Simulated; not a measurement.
An 8-atom cell of GaAgTeSe (I2_12_12_1) from a materials database, relaxed with r2SCAN. Ga is surrounded by 2 Se at 2.45 Å and 2 Te at 2.62 Å; Ag is surrounded by 2 Se at 2.69 Å and 2 Te at 2.77 Å; Te is surrounded by 2 Ga at 2.62 Å and 2 Ag at 2.77 Å; Se is surrounded by 2 Ga at 2.45 Å and 2 Ag at 2.69 Å.

Space group I2_12_12_1 (No. 24). a = 6.099 Å, b = 6.309 Å, c = 11.519 Å, α = 90.00°, β = 90.00°, γ = 90.00°
```csv
atom,site,symmetry,x,y,z
Ga,4c,..2,0.0000,0.2500,0.8814
Ag,4c,..2,0.5000,0.7500,0.8897
Te,4a,2..,0.7640,0.5000,0.7500
Se,4b,.2.,0.2500,0.4620,0.0000
```

The questions ask for values computed with a PAW code on this geometry. No spin polarisation and no zero-point or thermal motion.

Given (6×6×6 mesh): The PBE gap is direct at Γ: 0.34 eV.

Task: What does r2SCAN give for the gap (6×6×6 mesh)?

Result: The r2SCAN gap is direct at Γ: 0.79 eV. The gap differs by +0.45 eV from PBE's.

Task: What does HSE06 give for the gap (4×4×4 mesh)?

Result: HSE06 gives a direct gap of 1.28 eV at Γ. The gap differs by +0.94 eV from PBE's.

Task: What does PBE0 give for the gap (4×4×4 mesh)?

Result: With PBE0 the gap is 1.88 eV and direct, at Γ. The gap differs by +1.54 eV from PBE's.

Task: Roughly how does the cost of the HSE06 run (4×4×4) compare with r2SCAN's (6×6×6)?

Result: About 8 times as much (30 core-minutes against 4 core-minutes, on 4 threads of Arm Neoverse V1, with other jobs on the host).

Task: What do these levels agree on?

Result: r2SCAN covers 48 % of the step from PBE to HSE06, while HSE06 needs about 8 times r2SCAN's rough cost (on a coarser mesh). All these functionals give a gap of the same kind, direct.

No spin-orbit coupling is included; it can move band edges with weight on the heavy atoms by tenths of an eV.
